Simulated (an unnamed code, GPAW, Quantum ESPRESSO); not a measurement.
# AlRh: programs and potentials compared

```
CELL_PARAMETERS angstrom
2.97732 0.00000 0.00000
0.00000 2.97732 0.00000
0.00000 0.00000 2.97732
ATOMIC_POSITIONS crystal
Rh 0.50000 0.50000 0.50000
Al 0.00000 0.00000 0.00000
```

The cell comes from a database or a generator and needn't be the stable form of this composition.

Alike in all runs: task band structure; functional PBEsol; k mesh 9 × 9 × 9; occupations fermi-dirac, width 0.05 eV; no spin polarisation; no spin-orbit coupling. Pressure is positive in compression and, in plane waves, holds the error of the finite cutoff, which the unnamed code's Pulay term estimates and takes out.

```tsv
program and potentials	plane-wave cutoff (eV)	notes	pressure (GPa)
Quantum ESPRESSO, PseudoDojo 0.4.1 SR PBEsol standard	1197	10 valence electrons an atom on average	?
GPAW, PAW data sets generated for this functional	600	9 valence electrons an atom on average	0.72
unnamed code, PAW datasets made for the crystal	280	6 valence electrons an atom on average	-1.21
unnamed code, all-electron LAPW, scalar-relativistic	-	-	-1.21
```

Q: Estimate from the other rows what the run with Quantum ESPRESSO, PseudoDojo 0.4.1 SR PBEsol standard gave.

A: Pressure -1.15 GPa. The other rows, which needn't bracket it: pressure -1.21 to 0.72.

Hardware: 4 runs behind this (inputs of 2 atoms), each on 1 to 2 threads or MPI ranks of various Arm Neoverse and Intel Xeon processors. The unnamed code was a development build. Quantum ESPRESSO was version 7.5.
